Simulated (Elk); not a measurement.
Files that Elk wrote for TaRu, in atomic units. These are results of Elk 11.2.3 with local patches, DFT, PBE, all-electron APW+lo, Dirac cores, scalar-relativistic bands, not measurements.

```xyz
2
Lattice="3.1788 0.0000 0.0000 0.0000 3.1788 0.0000 0.0000 0.0000 3.1788" Properties=species:S:1:pos:R:3 pbc="T T T"
Ta    1.5894    1.5894    1.5894
Ru    0.0000    0.0000    0.0000
```

The cell is the one relaxed in the Materials Project (mp-12110), not relaxed further here; entries there can be hypothetical.

Sampling and basis: a Γ-centred 9×9×9 k mesh, Fermi–Dirac smearing of 0.0816 eV, R·Kmax = 8 on the mean sphere radius, lmax = 10, no spin polarisation; no run of a second program bears this one out, and levels, gaps and moments can depend on Elk's basis and start.

Spin polarisation is left out, and whether a magnetic state lies lower isn't shown here.

LINENGY.OUT

```
Species : 1 (Ta), atom : 1
 APW functions :
  l = 0, energy derivative = 0 :   0.1500000000    
  l = 1, energy derivative = 0 :   0.1500000000    
  l = 2, energy derivative = 0 :   0.1500000000    
  l = 3, energy derivative = 0 :   0.1500000000    
  l = 4, energy derivative = 0 :   0.1500000000    
  l = 5, energy derivative = 0 :   0.1500000000    
  l = 6, energy derivative = 0 :   0.1500000000    
  l = 7, energy derivative = 0 :   0.1500000000    
  l = 8, energy derivative = 0 :   0.1500000000    
  l = 9, energy derivative = 0 :   0.1500000000    
  l = 10, energy derivative = 0 :   0.1500000000    
 local-orbital functions :
  l.o. = 1, l = 0, energy derivative = 0 :   0.1500000000    
  l.o. = 1, l = 0, energy derivative = 1 :   0.1500000000    
  l.o. = 2, l = 1, energy derivative = 0 :   0.1500000000    
  l.o. = 2, l = 1, energy derivative = 1 :   0.1500000000    
  l.o. = 3, l = 2, energy derivative = 0 :   0.1500000000    
  l.o. = 3, l = 2, energy derivative = 1 :   0.1500000000    
  l.o. = 4, l = 3, energy derivative = 0 :   0.1500000000    
  l.o. = 4, l = 3, energy derivative = 1 :   0.1500000000    
  l.o. = 5, l = 3, energy derivative = 0 :   0.1500000000    
  l.o. = 5, l = 3, energy derivative = 0 :  -0.2506034480    
  l.o. = 6, l = 0, energy derivative = 0 :   0.1500000000    
  l.o. = 6, l = 0, energy derivative = 0 :   -2.020692373    
  l.o. = 7, l = 1, energy derivative = 0 :   0.1500000000    
  l.o. = 7, l = 1, energy derivative = 0 :  -0.7811800687    
  l.o. = 8, l = 3, energy derivative = 0 :   0.1500000000    
  l.o. = 8, l = 3, energy derivative = 1 :   0.1500000000    
  l.o. = 8, l = 3, energy derivative = 2 :   0.1500000000    
Species : 2 (Ru), atom : 1
 APW functions :
  l = 0, energy derivative = 0 :   0.1500000000    
  l = 1, energy derivative = 0 :   0.1500000000    
  l = 2, energy derivative = 0 :   0.1500000000    
  l = 3, energy derivative = 0 :   0.1500000000    
  l = 4, energy derivative = 0 :   0.1500000000    
  l = 5, energy derivative = 0 :   0.1500000000    
  l = 6, energy derivative = 0 :   0.1500000000    
  l = 7, energy derivative = 0 :   0.1500000000    
  l = 8, energy derivative = 0 :   0.1500000000    
  l = 9, energy derivative = 0 :   0.1500000000    
  l = 10, energy derivative = 0 :   0.1500000000    
 local-orbital functions :
  l.o. = 1, l = 0, energy derivative = 0 :   0.1500000000    
  l.o. = 1, l = 0, energy derivative = 1 :   0.1500000000    
  l.o. = 2, l = 1, energy derivative = 0 :   0.1500000000    
  l.o. = 2, l = 1, energy derivative = 1 :   0.1500000000    
  l.o. = 3, l = 2, energy derivative = 0 :   0.1500000000    
  l.o. = 3, l = 2, energy derivative = 1 :   0.1500000000    
  l.o. = 4, l = 0, energy derivative = 0 :   0.1500000000    
  l.o. = 4, l = 0, energy derivative = 0 :   -2.186122973    
  l.o. = 5, l = 1, energy derivative = 0 :   0.1500000000    
  l.o. = 5, l = 1, energy derivative = 0 :   -1.080112734    
  l.o. = 6, l = 2, energy derivative = 0 :   0.1500000000    
  l.o. = 6, l = 2, energy derivative = 0 :   0.5303734756
```

EVALCORE.OUT

```
Species :    1 (Ta), atom :    1
 n =  1, l =  0, k =  1 :   -2471.858534    
 n =  2, l =  0, k =  1 :   -423.8729728    
 n =  2, l =  1, k =  1 :   -405.0192777    
 n =  2, l =  1, k =  2 :   -358.3345309    
 n =  3, l =  0, k =  1 :   -96.59636307    
 n =  3, l =  1, k =  1 :   -88.22803095    
 n =  3, l =  1, k =  2 :   -78.17679992    
 n =  3, l =  2, k =  2 :   -64.06907378    
 n =  3, l =  2, k =  3 :   -61.88002917    
 n =  4, l =  0, k =  1 :   -19.17382989    
 n =  4, l =  1, k =  1 :   -15.72525448    
 n =  4, l =  1, k =  2 :   -13.41107276    
 n =  4, l =  2, k =  2 :   -7.750171069    
 n =  4, l =  2, k =  3 :   -7.325068652    
Species :    2 (Ru), atom :    1
 n =  1, l =  0, k =  1 :   -805.1695198    
 n =  2, l =  0, k =  1 :   -115.2244725    
 n =  2, l =  1, k =  1 :   -106.4202849    
 n =  2, l =  1, k =  2 :   -101.6088161    
 n =  3, l =  0, k =  1 :   -19.78868468    
 n =  3, l =  1, k =  1 :   -16.37374028    
 n =  3, l =  1, k =  2 :   -15.55722998    
 n =  3, l =  2, k =  2 :   -9.515248539    
 n =  3, l =  2, k =  3 :   -9.356141874
```

(1) The reference level, the Fermi level, lies at 0.50363 Ha. How far below it, in eV, is the 2p1/2 level of the first atom?

Results:

(1) 11034.8 eV.

Time and hardware: the Elk run behind this (2 atoms in its input) took 70 s of wall time on one thread (processor not recorded).
